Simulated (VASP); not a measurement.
Mg2Ti under changes of volume

One of the cells (20.775 Å³/atom); the others are scaled copies at fixed shape and fractional positions:

```
CELL_PARAMETERS angstrom
5.81153 -1.48987 0.00000
5.81153 1.48987 0.00000
-1.65028 0.00000 7.19822
ATOMIC_POSITIONS crystal
Ti 0.79854 0.79854 0.38083
Ti 0.20146 0.20146 0.61917
Mg 0.14173 0.14173 0.02313
Mg 0.52943 0.52943 0.31199
Mg 0.47057 0.47057 0.68801
Mg 0.85827 0.85827 0.97687
```

The cell comes from a database or a generator and needn't be the stable form of this composition.

| Item | Value |
| --- | --- |
| Program | VASP 6.6.1 |
| Functional | PBE |
| Potentials or basis | VASP PAW PBE potentials, release 64 (Ti_sv, Mg) |
| Cutoff | 520 eV |
| k mesh | 9 × 9 × 4 |
| Occupations | fermi-dirac, width 0.05 eV |
| Spin | no spin polarisation |

```csv
volume (Å³/atom),energy over the lowest point (meV/atom),pressure (GPa),largest force (eV/Å)
19.146,15.95,4.3,0.250
19.553,?,?,?
19.960,1.46,1.5,0.100
20.775,0.00,-0.8,0.087
21.182,3.44,-1.8,0.145
21.590,9.32,-2.8,0.205
```

Q: What does the run at 19.553 Å³/atom give?

A: Energy over the lowest point 6.92 meV/atom; pressure 2.8 GPa; largest force 0.170 eV/Å.

Worked out: A Birch-Murnaghan fit of order 3 (a polynomial in V^(-2/3)) to the other rows has its minimum at 20.46 Å³/atom with B0 = V·E''(V) = 57 GPa and B' = 3.8 at fixed shape and positions, which overstates the stiffness. It gives 6.91 meV/atom at 19.553 Å³/atom, against the run's 6.92, and -dE/dV = 2.8 GPa, against 2.8.

Energies are extrapolated to zero smearing.

Cost: 6 timed runs behind this (PBE equation of state; inputs of 6 atoms) took 5 to 10 min of wall time each (median 9.9 min), on one MPI rank of Intel Xeon Platinum 8559C (Emerald Rapids). Launch command: `mpirun -np 1 vasp_std > vasp.out`. The hosts were shared with other jobs, which can slow a run.
